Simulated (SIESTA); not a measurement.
Crystal: SnS2 (Berndtite-2T).

```
Sn S
1.0
     3.63900    0.00000    0.00000
    -1.81950    3.15147    0.00000
     0.00000    0.00000    5.86800
Sn S
1 2
Direct
  0.00000 0.00000 0.00000
  0.66667 0.33333 0.75000
  0.33333 0.66667 0.25000
```

| Property | Result |
| --- | --- |
| Program | SIESTA 5.4.2 |
| Task | relaxation of cell and atoms |
| Functional | PW86PBE |
| Potentials or basis | PseudoDojo 0.4 standard (PBE files) |
| Basis | DZP (energy shift 0.002 Ry) |
| Grid cutoff | 500 Ry |
| Energy shift | 0.002 Ry |
| k mesh | 8 × 8 × 5 |
| Occupations | fermi-dirac, width 0.05 eV |
| Spin | no spin polarisation |

At the start: pressure 9.3 GPa; volume 22.43 Å³/atom.

Problem. Where does the relaxation end?

Solution. Over 12 steps the energy falls by 73.6 meV/atom and the volume is 24.89 Å³/atom (+11.0 %); space group P-3m1 (No. 164, to 0.05 Å).

Step by step:
```
step  energy change (eV)  largest force (eV/Å)  pressure (GPa)  volume (Å³)
   1              0.0000                1.0102            9.35        67.30
   2             -0.1309                0.1700            4.82        68.91
   3             -0.1024                0.8903           -0.57        71.55
   4             -0.1513                0.3181            2.33        70.01
   5             -0.2115                0.1258            0.75        72.86
   6             -0.2169                0.0438           -0.49        75.78
   7             -0.2206                0.0172           -0.06        74.67
   8             -0.0929                1.1187            5.52        72.92
   9             -0.2207                0.0027            0.03        74.63
  10             -0.2207                0.0006            0.03        74.64
  11             -0.2207                0.0060            0.03        74.65
  12             -0.2208                0.0143            0.04        74.67
```

Final structure:
```cif
data_structure
_symmetry_space_group_name_H-M 'P 1'
_symmetry_Int_Tables_number 1
_cell_length_a 3.8025
_cell_length_b 3.8025
_cell_length_c 5.9630
_cell_angle_alpha 90.000
_cell_angle_beta 90.000
_cell_angle_gamma 120.002
_cell_volume 74.67
loop_
_atom_site_label
_atom_site_type_symbol
_atom_site_fract_x
_atom_site_fract_y
_atom_site_fract_z
_atom_site_occupancy
Sn1 Sn 0.00000 0.00000 0.00000 1
S1 S 0.66667 0.33333 0.74635 1
S2 S 0.33333 0.66667 0.25365 1
```

Caveat: semicore shells carry a single zeta, which can move pressures by several GPa and volumes by a few percent; the potentials were made for another functional, which shifts forces and pressure; the volume moved by +11 % from the deposited cell, more than functionals usually miss; the basis of atomic orbitals isn't converged, which shifts pressures, moduli and gaps.

The PW86PBE cell relaxation behind this (3 atoms in its input) took 5.8 min of wall time on one thread of Arm Neoverse V1. Command: `siesta SnS2.fdf > SnS2.out 2>&1`. The host was shared with other jobs.
